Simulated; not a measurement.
A plane-wave DFT run (scalar-relativistic PAW potentials unless the input names others): input and command.

```yaml
crystal:
  lattice:
    - [3.8684636528, 0.0, 0.0]
    - [-1.9342318264, 3.350187797, 0.0]
    - [0.0, 0.0, 27.6047242021]
  atoms:
    - { symbol: Si, position: [0.6666666666, 0.3333333333, 0.3079183091] }
    - { symbol: Ni, position: [0.3333333334, 0.6666666667, 0.3079183091] }
    - { symbol: Ni, position: [0.0, 0.0, 0.3524485969] }
    - { symbol: Si, position: [0.3333333334, 0.6666666667, 0.3969788848] }
    - { symbol: Ni, position: [0.6666666666, 0.3333333333, 0.3969788848] }
    - { symbol: Ni, position: [0.0, 0.0, 0.4415091726] }
    - { symbol: Si, position: [0.6663336532, 0.3326673064, 0.4883738256] }
    - { symbol: Ni, position: [0.3330307952, 0.6660615904, 0.4846784802] }
    - { symbol: Ni, position: [-0.0007420611, -0.0014841222, 0.5328078053] }
    - { symbol: Si, position: [0.3324039487, 0.6648078973, 0.5676135692] }
    - { symbol: Ni, position: [0.6656742538, 0.3313485075, 0.5848996719] }
    - { symbol: Ni, position: [-0.0010981571, -0.0021963142, 0.623817099] }
    - { symbol: Ru, position: [0.3321753056, 0.6643506112, 0.64930259], spin: 4.0 }
basis:
  ecutwfc: 420
  ecutrho_ratio: 8
kpoints:
  mp_grid: { grid: [9, 9, 1] }
hamiltonian:
  xc: pbesol
scf:
  occupations: { method: gaussian, width: 0.1 }
  mixing: { algorithm: msr1, beta: 0.1 }
output:
  forces: true
  eigenvalues: true
magnetization:
  spin_polarized: true
efield:
  axis: 3
  dipole_correction: true
  ramp_width: 0.04
```

```bash
dft run input.yaml --threads 4 --pin off --max-ram 10240MiB --backend cpu --events-out ev --progress --plain --runs-dir out
```

Abridged log:
```
Pseudopotentials: kind: paw
Pseudopotential: Si, paw, valence charge 4, recommended cutoff 420 eV (normal)
Pseudopotential: Ni, paw, valence charge 18, recommended cutoff 420 eV (normal)
Pseudopotential: Ru, paw, valence charge 16, recommended cutoff 420 eV (normal)
Functional definition: PBEsol
Crystal: 13 atoms, lattice volume = 357.759 Å³
Basis set: ecut = 420 eV, 7053 PW (Γ), exchange–correlation on 80×80×540 points (8 copies of the dense FFT grid, shifted against one another)
Bands: 108, of which v1, the nominal top of the filled ones, is band 88 counted from 1 (87 counted from 0)
Symmetry: 2 space group operations
k-points: 25 of 81 (time reversal used)
Initial density: superposition of atomic densities (neutral atoms: chi_scale 0, normalization atom)
Starting moments: Σ|m| = 4 μB on 1 of 13 sites
Initial wavefunctions: pseudopotential atomic-orbital guess
Functional: x = pbesol(κ = 0.804, μ = 0.12345679), c = pbesol(β = 0.046)
SCF iter   1: F=—  HF=-54733.026720 eV  |F-HF|=—  |Δ(HF+E_count)|=         —  Δρ=3.82e-2 (↑3.82e-2 ↓2.86e-2) dr2=2.43e1  dr2_m=1.53e0  M=1.847 μB ∫|m|=1.962 μB  β_m=0.10  ethr=3.10e-3  p= 0.000 e·Å  D=-2.50e-7 V/Å  ΔV_dip=0.00 eV  dr2_dipole=2.21e0  V_vac-E_F(+/−)=6.94/6.94 eV  ⟨swp⟩=12.1  Hψ=30868  notcnv=0  defer=95
Mixer restart at iter 1: flushing history
efield: sawtooth ramp at fractional position 0.9586 (placed from the atoms, in the widest stretch of the axis that holds none; the zero of the levels goes with the place), width 0.0400; the density the first Hamiltonian is built on has a dipole p =  0.000 e·Å; the dipole correction subtracts the counter field D = -2.50e-7 V/Å, which shifts the + side's vacuum level by +0.00 eV against the − side's; the planar-averaged density in the ramp window peaks in size at 8.2e-7 e/Å³
spin=Collinear: LDOS preconditioning applied to the charge; magnetization (m = ρ↑ − ρ↓) channel mixes plain (no charge-response kernel on spin).
SCF iter   2: F=—  HF=-54733.174042 eV  |F-HF|=—  |Δ(HF+E_count)|=   1.47e-1  Δρ=3.27e-2 (↑3.27e-2 ↓2.37e-2) dr2=1.71e1  dr2_m=1.32e0  M=1.917 μB ∫|m|=2.046 μB  β_m=0.36  ethr=3.10e-3  p=0.007 e·Å  D=3.30e-3 V/Å  ΔV_dip=-0.09 eV  dr2_dipole=1.63e0  V_vac-E_F(+/−)=6.63/6.72 eV  ⟨swp⟩=2.0  Hψ=6628  notcnv=0  defer=392
SCF iter   3: F=—  HF=-54741.113259 eV  |F-HF|=—  |Δ(HF+E_count)|=    7.94e0  Δρ=1.29e-2 (↑1.29e-2 ↓1.07e-2) dr2=3.98e-1  dr2_m=3.27e-1  M=2.122 μB ∫|m|=2.240 μB  β_m=0.49  ethr=3.10e-3  p=0.043 e·Å  D=2.19e-2 V/Å  ΔV_dip=-0.60 eV  dr2_dipole=7.41e-6  V_vac-E_F(+/−)=4.91/5.51 eV  ⟨swp⟩=3.5  Hψ=9099  notcnv=0  defer=538
SCF iter   4: F=—  HF=-54743.365645 eV  |F-HF|=—  |Δ(HF+E_count)|=    2.25e0  Δρ=5.24e-3 (↑4.01e-3 ↓5.24e-3) dr2=9.99e-2  dr2_m=5.36e-2  M=1.981 μB ∫|m|=2.135 μB  β_m=0.64  ethr=2.26e-4  p=0.033 e·Å  D=1.69e-2 V/Å  ΔV_dip=-0.47 eV  dr2_dipole=4.82e-4  V_vac-E_F(+/−)=4.78/5.24 eV  ⟨swp⟩=3.3  Hψ=12418  notcnv=0  defer=599
SCF iter   5: F=—  HF=-54743.979188 eV  |F-HF|=—  |Δ(HF+E_count)|=   6.14e-1  Δρ=3.28e-3 (↑2.76e-3 ↓3.28e-3) dr2=8.98e-2  dr2_m=1.09e-3  M=1.907 μB ∫|m|=2.105 μB  β_m=0.59  ethr=5.67e-5  p=0.027 e·Å  D=1.36e-2 V/Å  ΔV_dip=-0.38 eV  dr2_dipole=2.53e-5  V_vac-E_F(+/−)=4.58/4.96 eV  ⟨swp⟩=2.3  Hψ=10120  notcnv=0  defer=599
SCF iter   6: F=—  HF=-54743.981797 eV  |F-HF|=—  |Δ(HF+E_count)|=   2.61e-3  Δρ=1.20e-3 (↑1.05e-3 ↓1.20e-3) dr2=1.82e-2  dr2_m=5.33e-4  M=1.881 μB ∫|m|=2.085 μB  β_m=0.65  ethr=5.10e-5  p=0.023 e·Å  D=1.17e-2 V/Å  ΔV_dip=-0.32 eV  dr2_dipole=3.66e-5  V_vac-E_F(+/−)=4.57/4.90 eV  ⟨swp⟩=2.0  Hψ=9327  notcnv=0  defer=605
SCF iter   7: F=—  HF=-54743.982934 eV  |F-HF|=—  |Δ(HF+E_count)|=   1.14e-3  Δρ=7.42e-4 (↑7.42e-4 ↓6.57e-4) dr2=6.57e-3  dr2_m=1.92e-4  M=1.871 μB ∫|m|=2.081 μB  β_m=0.60  ethr=1.04e-5  p=0.019 e·Å  D=9.61e-3 V/Å  ΔV_dip=-0.27 eV  dr2_dipole=1.37e-4  V_vac-E_F(+/−)=4.56/4.83 eV  ⟨swp⟩=2.9  Hψ=9749  notcnv=0  defer=602
SCF iter   8: F=—  HF=-54743.981873 eV  |F-HF|=—  |Δ(HF+E_count)|=   1.06e-3  Δρ=2.67e-4 (↑1.99e-4 ↓2.67e-4) dr2=9.10e-4  dr2_m=4.48e-5  M=1.867 μB ∫|m|=2.079 μB  β_m=0.58  ethr=3.73e-6  p=0.017 e·Å  D=8.52e-3 V/Å  ΔV_dip=-0.24 eV  dr2_dipole=2.38e-4  V_vac-E_F(+/−)=4.55/4.78 eV  ⟨swp⟩=2.0  Hψ=7510  notcnv=0  defer=602
SCF iter   9: F=—  HF=-54743.981840 eV  |F-HF|=—  |Δ(HF+E_count)|=   3.28e-5  Δρ=1.10e-4 (↑1.10e-4 ↓1.09e-4) dr2=2.67e-4  dr2_m=1.25e-5  M=1.865 μB ∫|m|=2.077 μB  β_m=0.67  ethr=5.17e-7  p=0.016 e·Å  D=7.90e-3 V/Å  ΔV_dip=-0.22 eV  dr2_dipole=1.35e-4  V_vac-E_F(+/−)=4.54/4.76 eV  ⟨swp⟩=2.2  Hψ=8032  notcnv=0  defer=594
SCF iter  10: F=—  HF=-54743.981854 eV  |F-HF|=—  |Δ(HF+E_count)|=   1.41e-5  Δρ=1.15e-4 (↑1.06e-4 ↓1.15e-4) dr2=1.34e-4  dr2_m=2.72e-6  M=1.862 μB ∫|m|=2.076 μB  β_m=0.57  ethr=1.52e-7  p=0.014 e·Å  D=7.06e-3 V/Å  ΔV_dip=-0.19 eV  dr2_dipole=2.04e-5  V_vac-E_F(+/−)=4.54/4.73 eV  ⟨swp⟩=2.0  Hψ=7669  notcnv=0  defer=594
SCF iter  11: F=—  HF=-54743.981834 eV  |F-HF|=—  |Δ(HF+E_count)|=   1.96e-5  Δρ=4.36e-5 (↑4.36e-5 ↓4.22e-5) dr2=2.16e-5  dr2_m=9.56e-7  M=1.861 μB ∫|m|=2.075 μB  β_m=0.54  ethr=7.62e-8  p=0.013 e·Å  D=6.70e-3 V/Å  ΔV_dip=-0.18 eV  dr2_dipole=3.30e-6  V_vac-E_F(+/−)=4.54/4.72 eV  ⟨swp⟩=2.0  Hψ=8111  notcnv=0  defer=594
SCF iter  12: F=—  HF=-54743.981835 eV  |F-HF|=—  |Δ(HF+E_count)|=   2.48e-7  Δρ=1.60e-5 (↑1.10e-5 ↓1.60e-5) dr2=2.64e-6  dr2_m=1.61e-7  M=1.860 μB ∫|m|=2.075 μB  β_m=0.58  ethr=1.23e-8  p=0.013 e·Å  D=6.42e-3 V/Å  ΔV_dip=-0.18 eV  dr2_dipole=6.23e-8  V_vac-E_F(+/−)=4.54/4.71 eV  ⟨swp⟩=2.8  Hψ=8703  notcnv=0  defer=594
SCF iter  13: F=—  HF=-54743.981835 eV  |F-HF|=—  |Δ(HF+E_count)|=   6.77e-8  Δρ=8.16e-6 (↑5.23e-6 ↓8.16e-6) dr2=5.66e-7  dr2_m=2.88e-8  M=1.859 μB ∫|m|=2.075 μB  β_m=0.62  ethr=1.50e-9  p=0.012 e·Å  D=6.30e-3 V/Å  ΔV_dip=-0.17 eV  dr2_dipole=4.73e-8  V_vac-E_F(+/−)=4.54/4.71 eV  ⟨swp⟩=2.1  Hψ=7819  notcnv=0  defer=594
SCF iter  14: F=—  HF=-54743.981835 eV  |F-HF|=—  |Δ(HF+E_count)|=   2.15e-7  Δρ=5.06e-6 (↑5.06e-6 ↓4.31e-6) dr2=2.07e-7  dr2_m=6.49e-9  M=1.859 μB ∫|m|=2.075 μB  β_m=0.53  ethr=3.21e-10  p=0.012 e·Å  D=6.24e-3 V/Å  ΔV_dip=-0.17 eV  dr2_dipole=4.98e-10  V_vac-E_F(+/−)=4.54/4.71 eV  ⟨swp⟩=2.4  Hψ=8700  notcnv=0  defer=594
SCF iter  15: F=—  HF=-54743.981835 eV  |F-HF|=—  |Δ(HF+E_count)|=   4.35e-9  Δρ=2.30e-6 (↑1.54e-6 ↓2.30e-6) dr2=3.88e-8  dr2_m=2.41e-9  M=1.859 μB ∫|m|=2.074 μB  β_m=0.50  ethr=1.18e-10  p=0.012 e·Å  D=6.22e-3 V/Å  ΔV_dip=-0.17 eV  dr2_dipole=3.96e-10  V_vac-E_F(+/−)=4.54/4.71 eV  ⟨swp⟩=2.7  Hψ=9802  notcnv=0  defer=594
SCF iter  16: F=-54743.981835 eV  HF=-54743.981835 eV  |F-HF|=1.25e-8  |Δ(HF+E_count)|=   1.32e-9  Δρ=1.33e-6 (↑1.33e-6 ↓1.21e-6) dr2=2.06e-8  dr2_m=4.44e-10  M=1.859 μB ∫|m|=2.074 μB  ethr=2.20e-11  p=0.012 e·Å  D=6.21e-3 V/Å  ΔV_dip=-0.17 eV  dr2_dipole=9.61e-11  V_vac-E_F(+/−)=4.54/4.71 eV  ⟨swp⟩=13.8  Hψ=29832  notcnv=0
SCF 1 converged in 16 iterations: F = -54743.981835 eV  dr2 = 2.06e-8
SCF converged after 16 iterations
Magnetization: 1.8592 μB (88.9296 up, 87.0704 down)
Absolute magnetization: 2.0902 μB (∫|ρ↑−ρ↓|, with the PAW one-centre terms)
Spin contamination: 0.1752 ħ² per cell (⟨S²⟩ above its minimum at these occupations)
Per-site moments (μB) at R_I (Å): [(-1.11122630e-5, 0.92130164), (0.00405730, 0.92130164), (-0.00061179, 1.01412820), (-0.00044921, 0.92130164), (-0.00735380, 0.92130164), (-0.00671867, 1.01412820), (0.00087572, 0.92217793), (-0.00211587, 0.92217793), (0.04725645, 1.00245778), (-0.01252358, 0.93018890), (0.00099675, 0.94192364), (0.65582531, 0.96576862), (0.94250104, 0.93018890)]
Free energy (F): -54743.981835 eV
Harris-Foulkes:  -54743.981835 eV  (|F-HF|=1.25e-8)
Internal energy: -54743.934802 eV  (E = F + TS)
E sigma→0 (E₀):  -54743.958318 eV
Entropy (-TS):   -0.047033 eV (-3.618 meV/atom)
Fermi energy:    4.387194 eV
Dipole field:    D = 0.006218 V/Å  (p = 0.012294 e·Å, saw-weighted, corrected)
Work function:   Φ+ = 4.5364 eV   Φ− = 4.7080 eV
Levels:          The Fermi level and band energies are counted from a zero that moves with the ramp; work functions are not
--- Forces (eV/Å), atoms counted from 1 ---
  atom   1  Si     0.00000000     0.00018436     0.78434328
  atom   2  Ni     0.00000000    -0.00037831     0.65615018
  atom   3  Ni     0.00000000    -0.00048505    -1.15627917
  atom   4  Si     0.00000000    -0.00090765    -0.37113304
  atom   5  Ni     0.00000000     0.00041295    -0.05897057
  atom   6  Ni     0.00000000    -0.00507604     0.14689994
  atom   7  Si     0.00000000    -0.00039582    -0.00284967
  atom   8  Ni     0.00000000     0.00025304    -0.00430773
  atom   9  Ni     0.00000000     0.00089688    -0.00164239
  atom  10  Si     0.00000000     0.00141614    -0.00076041
  atom  11  Ni     0.00000000     0.00135481     0.00351534
  atom  12  Ni     0.00000000     0.00086752     0.00101891
  atom  13  Ru     0.00000000     0.00185685     0.00396199
```

Apart from outputs, empty bands and the relaxation, which only the reference makes, the input differs from a reference run on usual settings in scf.mixing.algorithm: not typed → "msr1"; scf.mixing.beta: not typed → 0.1; basis.ecutrho_ratio: not typed → 8. The reference, at the same geometry, ended its own course with largest force 1.156 eV/Å (on an atom or along a direction that it held fixed), no gap on the mesh. This run converged in 16 SCF iterations with an energy at zero smearing within 0.01 meV/atom of the reference's, largest force 1.156 eV/Å, no gap on the mesh.

It took 110 s on 4 threads of Intel(R) Xeon(R) Platinum 8488C (Sapphire Rapids), with other jobs on the host, peak memory 2.4 GiB.